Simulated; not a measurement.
**PdPt: relaxation of cell and atoms with PBEsol**

Crystal: PdPt.

```
CELL_PARAMETERS angstrom
1.38340 0.79871 4.56037
-1.38340 0.79871 4.56037
0.00000 -1.59741 4.56037
ATOMIC_POSITIONS crystal
Pt 0.50000 0.50000 0.50000
Pd 0.00000 0.00000 0.00000
```

The cell comes from a database or a generator and needn't be the stable form of this composition.

```
Program               : unnamed code
Task                  : relaxation of cell and atoms
Functional            : PBEsol
Potentials or basis   : built-in PAW
Cutoff                : 420 eV (not typed: the program's choice for these potentials)
k mesh                : 11 × 11 × 11
Occupations           : fermi-dirac, width 0.05 eV
Spin                  : no spin polarisation
Target pressure       : 30 GPa
Target pressure (GPa) : 30
```

| Property | Result |
| --- | --- |
| Relaxed volume | 13.42 Å³/atom |
| Relaxed cell | a = 4.612 Å, b = 4.612 Å, c = 4.612 Å, α = 33.65°, β = 33.65°, γ = 33.65° |
| Space group after relaxing (to 0.05 Å) | R-3m (No. 166) |
| Energy change on relaxing (the enthalpy is what falls) | +104.6 meV/atom |
| Ionic steps | 8 |
| Pressure after relaxing | 30.0 GPa |
| Band gap on the k mesh | none (metal or under the smearing width) |

Step by step:
```tsv
step	energy change (eV)	largest force (eV/Å)	volume (Å³)
1	0.0000	0.0000	30.23
2	0.3493	0.0000	26.19
3	0.1800	0.0000	26.99
4	0.2059	0.0000	26.84
5	0.2081	0.0000	26.83
6	0.2099	0.0000	26.83
7	0.2091	0.0000	26.84
8	0.2091	0.0000	26.84
```

Final structure:
```
Pt Pd
1.0
     1.33498    0.77075    4.34687
    -1.33498    0.77075    4.34687
     0.00000   -1.54150    4.34687
Pt Pd
1 1
Direct
  0.50000 0.50000 0.50000
  0.00000 0.00000 0.00000
```

Levels at points of the mesh, in eV from the Fermi level:
```csv
k point,band 15,band 16,band 17,band 18,band 19,band 20,band 21,band 22
"(0.00, 0.00, 0.00)",-3.67,-1.64,-1.64,-0.08,0.08,0.08,7.61,14.74
```

Run time: 6.9 s on 2 threads of AMD EPYC 9R45 96-Core Processor (Zen 5) (shared host), peak memory 0.46 GiB.

Caveat: the plane-wave basis is chosen anew once the cell has moved, so the energies of steps on either side of that aren't comparable; the PAW data sets come from PBE, with cores solved anew for the run's functional, which leaves a small shift of forces and pressure. Spin-orbit coupling is left out, which matters for the levels of Pt.
